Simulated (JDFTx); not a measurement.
Runs of JDFTx 1.7.0 (patched build) on CuO. The typed cell holds 2 atoms: a = 2.993 Å, b = 2.993 Å, c = 2.993 Å, α = 60.00°, β = 60.00°, γ = 60.00°. The cell comes from a database or a generator and needn't be the stable form of this composition.

| level | U | gap on the mesh (eV) | pressure (GPa) | largest force (eV/Å) |
| --- | --- | --- | --- | --- |
| PBE+U | Cu d U = 8 eV | none | (c) | 1.23 |
| PBE+U | Cu d U = 4 eV | none | 19.3 | 1.04 |
| PBE+U | Cu d U = 6 eV | none | 20.2 | (a) |
| PBE | - | none | 18.4 | 0.88 |
| PBE+U | Cu d U = 3 eV | none | 18.9 | (b) |

Alike in all rows: task single point; potentials or basis PseudoDojo-SR-PBE-0.5-standard with smoothed tails; no spin polarisation; cell as given; k mesh 6 × 6 × 6; cutoff (eV) 1252; smearing fermi-dirac 0.05 eV; the mesh is coarse, so values aren't converged.

Fill in the values left out.

(a) 1.13; (b) 1.00; (c) 21.3.

Caveats: all runs use coarse meshes; an odd number of electrons without spin polarisation forces a metal; a magnetic or distorted state may lie lower; the run has no spin polarisation; U without spin polarisation on a metal has little footing (some runs); semilocal functionals often make such compounds metallic where correlation or magnetic order opens a gap, which also shifts bond lengths (some runs).

A gap of «none» marks a metal or a gap under the smearing width.

Wall-clock times with 2 atoms in the input: PBE single point, 3.5 min; PBE+U single point (4 runs), 3.4 to 3.5 min each. They ran on one thread of Arm Neoverse V1. Launch command: `jdftx -c 1 -i CuO.in -o CuO.out`. This isn't a like-for-like benchmark. The hosts were shared with other jobs, which can slow a run.
